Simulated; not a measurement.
Ac2O3 under changes of volume

One of the cells (18.528 Å³/atom); the others are scaled copies at fixed shape and fractional positions:

```xyz
5
Lattice="4.1070 0.0000 0.0000 -2.0535 3.5568 0.0000 0.0000 0.0000 6.3417" Properties=species:S:1:pos:R:3 pbc="T T T"
Ac    2.0535    1.1856    4.8514
Ac    0.0000    2.3712    1.4903
O     2.0535    1.1856    2.3464
O     0.0000    2.3712    3.9953
O     0.0000    0.0000    0.0000
```

| Property | Result |
| --- | --- |
| Program | unnamed code |
| Functional | PBE |
| Potentials or basis | built-in PAW earlier set |
| Cutoff | 590 eV (not typed: the program's choice for these potentials) |
| k mesh | 8 × 8 × 4 |
| Occupations | fermi-dirac, width 0.05 eV |
| Spin | no spin polarisation |

```tsv
volume (Å³/atom)	energy over the lowest point (meV/atom)	pressure (GPa)	gap on the mesh (eV)	largest force (eV/Å)
17.438	13.35	5.7	3.45	1.381
17.801	3.66	2.9	3.44	1.527
18.164	0.00	0.4	3.43	1.660
18.528	?	?	?	?
18.891	8.38	-3.9	3.39	1.894
19.254	19.39	-5.8	3.34	1.996
```

Task: What does the run at 18.528 Å³/atom give?

Result: Energy over the lowest point 1.76 meV/atom; pressure -1.9 GPa; gap on the mesh 3.41 eV; largest force 1.782 eV/Å.

Worked out: A Birch-Murnaghan fit of order 3 (a polynomial in V^(-2/3)) to the other rows has its minimum at 18.22 Å³/atom with B0 = V·E''(V) = 118 GPa and B' = 4.3 at fixed shape and positions, which overstates the stiffness. It gives 1.75 meV/atom at 18.528 Å³/atom, against the run's 1.76, and -dE/dV = -1.9 GPa, against -1.9. A parabola through the other rows of the gap, of slope -1.29 eV per unit of ln V there, gives 3.41 eV, against the run's 3.41.

Energies are extrapolated to zero smearing.

Caveats: spin-orbit coupling is left out, which moves the levels of the heavy elements; forces of over 1 eV/Å show positions far from the minimum, so gaps and moduli don't describe the material at rest.

A mesh can miss the band edges.

Timing: 6 timed runs behind this (PBE single point; inputs of 5 atoms) needed 6.4 to 9 s of wall time each (median 6.7 s), on 2 threads of Arm Neoverse V2. Launch command: `dft run input.yaml --threads 2 --pin off --max-ram 5120MiB --backend cpu --events-out ev --progress --plain --runs-dir out`. The hosts were shared with other jobs. The program was a development build.
